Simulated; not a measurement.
## Sensitivity of the gradients in TaNO to the input

Cell: a COD entry, its atoms then relaxed with PBE in this cell.

Space group P2_1/c (No. 14); a = 4.9900, b = 5.0500, c = 5.2000 Å, β = 99.80°.

| site | Wyckoff | site symmetry | x | y | z |
| --- | --- | --- | --- | --- | --- |
| Ta | 4e | 1 | 0.2938 | 0.0457 | 0.2159 |
| N | 4e | 1 | 0.4429 | 0.7559 | 0.4798 |
| O | 4e | 1 | 0.0621 | 0.3258 | 0.3467 |

One atom of each set is listed.

Reference run. Computed with an electronic-structure code: DFT, PBE, plane waves and PAW (field gradients read without the response of the frozen cores, which leaves them typically 4 to 6 % off), scalar-relativistic, 420 eV cutoff, Γ-centred 4×4×4 k-points, Fermi–Dirac smearing 0.02 eV.

(1) The input is changed as follows: `kpoints.mp_grid.grid`: [4, 4, 4] → [3, 3, 3]; `total_charge`: not typed → 1. What happens to V_zz (10²¹ V/m²) and η?

Answers

(1) 

```json
{"site": "Ta", "V_zz reference": "-12.07", "η reference": "0.77", "V_zz changed": "-10.57", "η changed": "0.89"}
{"site": "N", "V_zz reference": "1.15", "η reference": "0.48", "V_zz changed": "-1.37", "η changed": "0.59"}
{"site": "O", "V_zz reference": "-3.04", "η reference": "0.88", "V_zz changed": "-2.92", "η changed": "0.63"}
```

The largest change of V_zz along a kept axis is on Ta, from -12.07 to -10.57. In per cent, |V_zz| changes by -12 on Ta, -4 on O (all sites that start above 2). Where |V_zz| stays above 0.1 and the axes keep their order, η moves most on O, from 0.88 to 0.63. On N the largest principal value lies along another axis in the second run, so the two V_zz can't be compared directly. The changed cell holds a charge of +1 on a uniform background, so it isn't the neutral crystal. It has an odd number of electrons and no spin polarisation, so the extra carrier is shared by both spins and spread out, where a real one carries spin and can localise. At these positions, which the reference run relaxed to, the changed run has forces up to 1.1 eV/Å, so its atoms aren't at their own equilibrium. The gap no longer holds the Fermi energy in the changed run, so its gradients also hang on the k-mesh and the smearing. In the changed run the k-mesh is coarser than the standard one, so its values aren't converged ones.

On the reference run: Without spin–orbit coupling the gradients at and beside Ta can be off by some per cent, at some sites by more.

Of two timed runs behind this (inputs of 12 atoms), the shorter needed 7.4 s of wall time and the longer 53 s, on one thread of Intel Xeon Platinum 8375C (Ice Lake). Launch command: `dft run input.yaml --threads 1 --pin off --max-ram 3072MiB --backend cpu --events-out ev --progress --plain --runs-dir out`. The hosts were shared, and the program was a development build.
